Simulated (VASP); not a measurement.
Runs of VASP 6.6.1 on NiH. It takes space group Fm-3m (No. 225, cubic). The conventional cell has a = 3.795 Å, b = 3.795 Å, c = 3.795 Å, α = 90.00°, β = 90.00°, γ = 90.00°. Around Ni (site symmetry m-3m) lie 6 H at 1.90 Å. H (site symmetry m-3m) is surrounded by 6 Ni at 1.90 Å. The cell comes from a database or a generator and needn't be the stable form of this composition.

| task | cell | k mesh | cutoff (eV) | smearing | gap on the mesh (eV) | pressure (GPa) |
| --- | --- | --- | --- | --- | --- | --- |
| single point | Fm-3m, 6.83 Å³/atom | 20 × 20 × 20 | 520 | gaussian 0.1 eV | none | -10.1 |
| single point | Fm-3m, 6.45 Å³/atom | 10 × 10 × 10 | 520 | gaussian 0.1 eV | none | (a) |
| single point | Fm-3m, 6.45 Å³/atom | 20 × 20 × 20 | 520 | gaussian 0.1 eV | none | -0.9 |
| relaxation of cell and atoms | relaxed | 10 × 10 × 10 | 600 | gaussian 0.1 eV | none | 0.0 |

Alike in all rows: level PBE; potentials or basis VASP PAW PBE potentials, release 64 (Ni, H); no spin polarisation.

Question: Fill in the values left out.

Answer: (a) -0.7.

A gap of «none» marks a metal or a gap under the smearing width.

Wall times with 2 atoms in the input: PBE cell relaxation, 12 s; PBE single point (3 runs), 5.2 to 45 s each. They ran on one MPI rank of AMD EPYC 9R45 (Zen 5) or Intel Xeon Platinum 8175M (Skylake/Cascade Lake). Launch command: `mpirun -np 1 vasp_std > vasp.out`. Each time covers all that its run computed. The hosts were shared with other jobs.
